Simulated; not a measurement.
Space group F-43m (No. 216). a = 7.864 Å, b = 7.864 Å, c = 7.864 Å, α = 90.00°, β = 90.00°, γ = 90.00°
```csv
atom,site,symmetry,x,y,z
Ca,4a,-43m,0.0000,0.0000,0.0000
Au,4c,-43m,0.2500,0.2500,0.2500
Au,16e,.3m,0.1247,0.3753,0.8753
```

Equation of state of this CaAu₅ structure (not necessarily the ground state), with shape and atoms relaxed at each volume where symmetry leaves them free. It has no gap at any of these volumes. Computed with DFT PBE, scalar-relativistic, plane waves, PAW.

Plane waves to 420 eV, a k mesh through Γ of 8×8×8 on the computed 6-atom cell and Gaussian smearing (0.10 eV); no spin polarisation.

```csv
V (Å³/atom),E − E(largest V) (meV/atom),P (GPa)
17.829,69.38,18.36
18.437,11.43,12.36
19.045,-25.79,7.41
19.653,-45.90,3.34
20.260,-51.92,-0.01
20.868,-46.43,-2.74
21.476,-31.53,-4.98
22.286,0.00,-7.34
```

Problem. Fit a third-order Birch–Murnaghan equation to E(V).

Solution. V0 = 20.26 Å³/atom, B0 = 101 GPa, B0' = 5.6.

Spin-orbit coupling is left out, which matters for the bands of heavy elements.

Wall-clock times with 6 atoms in the input, where recorded: PBE relaxation (7 runs), 34 to 88 s each on one thread of Arm Neoverse V2; PBE cell relaxation, 2.3 min on one thread of Arm Neoverse V1. The times give a sense of scale, and aren't a controlled comparison. The hosts were shared, and the program was a development build.
